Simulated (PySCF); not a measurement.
## AlP under changes of volume

One of the cells (20.246 Å³/atom); the others are scaled copies at fixed shape and fractional positions:

```
CELL_PARAMETERS angstrom
0.00000 2.72550 2.72550
2.72550 0.00000 2.72550
2.72550 2.72550 0.00000
ATOMIC_POSITIONS crystal
P 0.75000 0.75000 0.75000
Al 0.00000 0.00000 0.00000
```

| Item | Value |
| --- | --- |
| Program | PySCF 2.14.0 |
| Functional | LDA |
| Potentials or basis | DZVP-MOLOPT-SR/GTH-PBE (potentials made for PBE) |
| k mesh | 6 × 6 × 6 |
| Occupations | fermi-dirac, width 0.05 eV |
| Spin | no spin polarisation |

```tsv
volume (Å³/atom)	energy over the lowest point (meV/atom)	gap on the mesh (eV)
19.031	44.98	1.28
19.436	25.58	1.32
19.841	11.97	1.37
20.246	3.60	1.41
20.651	0.00	1.45
21.056	0.71	1.48
21.461	?	?
```

What does the run at 21.461 Å³/atom give?

Energy over the lowest point 5.32 meV/atom; gap on the mesh 1.52 eV.

Worked out: A Birch-Murnaghan fit of order 3 (a polynomial in V^(-2/3)) to the other rows has its minimum at 20.78 Å³/atom with B0 = V·E''(V) = 85 GPa and B' = 4.0. It gives 5.35 meV/atom at 21.461 Å³/atom, against the run's 5.32. A straight line through the other rows of the gap, of slope 2.02 eV per unit of ln V, extrapolates to 1.52 eV, against the run's 1.52.

Energies are extrapolated to zero smearing.

Caveats: the potentials were made for another functional, which shifts forces and pressure; the basis of atomic orbitals isn't converged, which shifts pressures, moduli and gaps.

A mesh can miss the band edges.

Run times: 7 timed runs behind this (inputs of 2 atoms) took 52 to 61 s of wall time each (median 53 s), on 4 threads of Intel Xeon at 2.5 GHz (Skylake/Cascade Lake). The hosts were shared with other jobs.
